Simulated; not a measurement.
AgF: what changed settings do

The reference input for the program (plane-wave DFT with PAW):

```yaml
crystal:
  lattice:
    - [0.0, 2.46, 2.46]
    - [2.46, 0.0, 2.46]
    - [2.46, 2.46, 0.0]
  atoms:
    - { symbol: Ag, position: [0.0, 0.0, 0.0] }
    - { symbol: F, position: [0.5, 0.5, 0.5] }
basis:
  ecutwfc: 420
kpoints:
  mp_grid: { grid: [8, 8, 8] }
hamiltonian:
  xc: pbe
scf:
  occupations: { method: gaussian, width: 0.1 }
output:
  forces: true
  stress: true
  eigenvalues: true
```

Command:

```bash
dft run input.yaml --threads 1 --pin off --max-ram 1331MiB --backend cpu --events-out ev --progress --plain --runs-dir out
```

The run converges in 6 SCF iterations on 29 irreducible k-points: pressure 4.31 GPa, no gap.

These settings were drawn at random to show what each does; none of the numbers is a converged property of the crystal. Each trial's input is given as a difference from the reference's; energies are extrapolated to zero smearing where there is one, and pressure is positive in compression.

**Question.** Trial 1:

```diff
 basis:
-  ecutwfc: 420
+  ecutwfc: "22 Ry"
 scf:
-  occupations: { method: gaussian, width: 0.1 }
+  occupations: { method: fermi_dirac, width: "0.01 Ry" }
```

What happens?

**Answer.** The run converges in 7 SCF iterations on 29 irreducible k-points: energy 389 meV per atom above the reference, pressure 4.20 GPa, no gap. It warns that the cutoff lies under the recommended one, 420 eV for these potentials.

**Question.** Trial 2:

```diff
 crystal:
+  symmetry: { detect: false }
 kpoints:
-  mp_grid: { grid: [8, 8, 8] }
+  mp_grid: { grid: [2, 2, 2], shift: [0.25, 0.25, 0.25] }
```

What happens?

**Answer.** The run converges in 6 SCF iterations on 8 irreducible k-points: energy 121 meV per atom above the reference, pressure 7.08 GPa.

**Question.** Trial 3:

```diff
 kpoints:
-  mp_grid: { grid: [8, 8, 8] }
+  mp_grid: { grid: [6, 6, 6] }
 scf:
+  max_iter: 60
```

What happens?

**Answer.** The run converges in 6 SCF iterations on 16 irreducible k-points: energy 1.31 meV per atom below the reference, pressure 4.32 GPa, no gap.

**Question.** Trial 4:

```diff
 hamiltonian:
+  dispersion: d3bj
 scf:
+  eigensolver: { kind: davidson }
+  max_iter: 76
```

What happens?

**Answer.** The run converges in 6 SCF iterations on 29 irreducible k-points: pressure 1.74 GPa, no gap.

**Question.** Trial 5:

```diff
 kpoints:
-  mp_grid: { grid: [8, 8, 8] }
+  mp_grid: { grid: [2, 2, 2], shift: [0.5, 0.5, 0] }
 hamiltonian:
+  dispersion: d4
 scf:
-  occupations: { method: gaussian, width: 0.1 }
+  occupations: { method: cold, width: 0.018 }
+  n_extra_bands: 30
+  mixing: { algorithm: anderson, beta: 0.59, preconditioner: kerker }
+  max_iter: 100
```

How does this run end?

**Answer.** The run converges in 6 SCF iterations on 3 irreducible k-points: pressure -0.07 GPa, gap on the sampled k-points 2.42 eV (the reference is a metal, so it comes from the sampling or the changed settings). It warns that the mesh lowers the symmetry.

**Question.** Trial 6:

```diff
 crystal:
   atoms:
-    - { symbol: Ag, position: [0.0, 0.0, 0.0] }
+    - { symbol: Ag, position: [0.0, 0.0, 0.0], spin: 3.0 }
 basis:
+  ecutrho_ratio: 6
 kpoints:
-  mp_grid: { grid: [8, 8, 8] }
+  mp_grid: { grid: [4, 4, 4] }
+  band_path: { path: [[0, 0, 0], [0.5, 0, 0], [0.5, 0.5, 0.5]], npoints: 4 }
 scf:
+  lower_state_search: "off"
 output:
+  populations: true
+magnetization:
+  spin_polarized: true
+  magnetic_field: 300
```

How does this run end?

**Answer.** The run converges in 16 SCF iterations on 8 irreducible k-points: pressure 4.16 GPa, no gap, cell moment 0.02 μB (in the typed magnetic field). It warns that the count of filled bands differs between k-points; that the starting moments were lost.

Wall-clock times with 2 atoms in the input: PBE+D4 single point, 1.5 s; PBE single point (5 runs), 1.3 to 4.1 s each; PBE+D3(BJ) single point, 3 s. They ran on one thread (processor not recorded). This isn't a like-for-like benchmark. The program was a development build.
